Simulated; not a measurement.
## CaY: what symmetry allows forces and stress to be

```
CELL_PARAMETERS angstrom
1.97506 -2.97794 -0.03953
1.97506 2.97794 -0.03953
-0.15371 0.00000 6.09089
ATOMIC_POSITIONS crystal
Ca 0.98365 0.98365 0.97803
Y 0.51635 0.51635 0.52197
```

All numbers below come from an electronic-structure code, DFT PBE, scalar-relativistic, plane waves, PAW.

Plane waves to 420 eV, a k mesh through Γ of 12×12×8 on the computed 2-atom cell and Gaussian smearing (0.10 eV); no spin polarisation.

This distorted cell has space group Cm, with 2 operations.

Task: Without a calculation: in which directions can each atom feel a force?

Result: A force must be left unchanged by every operation that keeps its atom in place, so it lies in the space that those operations leave fixed. Atoms that the group maps onto each other feel forces of one size.
```json
{"atom": "Ca1", "site symmetry": "m", "operations at the site": "2", "equivalent to atom": "1", "allowed force (Cartesian)": "in the plane normal to (0.00, 1.00, 0.00)"}
{"atom": "Y2", "site symmetry": "m", "operations at the site": "2", "equivalent to atom": "2", "allowed force (Cartesian)": "in the plane normal to (0.00, 1.00, 0.00)"}
```

That leaves 4 independent force components of 6, tied by 2 conditions that the forces sum to zero, so 2 remain. A relaxation in this cell that keeps the symmetry moves the atoms in these directions alone.

Task: And the stress tensor?

Result: It must be invariant under the point group, which leaves 4 independent components: yz, xy vanish.

Task: Do the computed values obey this?

Result: Yes. Forces (eV/Å):
```
Ca1  0.236  0.000  0.670
Y2  -0.236  0.000 -0.670
```

Stress (GPa, compression positive, xx yy zz yz xz xy): 0.51 -0.53 1.54 0.00 1.19 0.00. The program imposes the same operations on density, forces and stress, so this confirms the analysis and is no independent test of the calculation.

The PBE single point behind this (2 atoms in its input) needed 19 s of wall time on one thread (processor not recorded). The program was a development build.
